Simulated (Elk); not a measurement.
**BiTe: equation of state with PBE**

Crystal: BiTe.

```
CELL_PARAMETERS angstrom
0.00000 3.23500 3.23500
3.23500 0.00000 3.23500
3.23500 3.23500 0.00000
ATOMIC_POSITIONS crystal
Bi 0.00000 0.00000 0.00000
Te 0.50000 0.50000 0.50000
```

```yaml
Program: Elk 11.2.3 (patched build)
Task: equation of state
Functional: PBE
Potentials_or_basis: APW+lo converged
rgkmax: 10
k_mesh: 7 × 7 × 7
Occupations: fermi-dirac, width 0.05 eV
Spin: no spin polarisation
Muffin-tin_radii: Te 2.6, Bi 2.8 bohr
gmaxvr: 20
lmaxapw: 10
lmaxo: 8
nrmtscf: 1.5
nxlo: 2
lorbcnd: yes
nempty: 8
epspot: 1e-06
epsengy: 1e-05
maxscl: 120
tforce: yes
```

```json
{
 "Equilibrium volume": "34.54 Å³/atom",
 "Bulk modulus": "47 GPa",
 "Pressure derivative of the bulk modulus": "4.4"
}
```

Energy against volume, from the lowest point:
```tsv
volume (Å³/atom)	energy (meV/atom)
31.824	35.79
32.501	19.41
33.178	8.28
33.855	1.98
34.532	0.00
35.209	1.77
35.886	7.13
```

All runs of the series together: 2.9 min on 4 threads of Arm Neoverse V1 (shared host).

 Zero-point motion and thermal expansion aren't in these numbers.
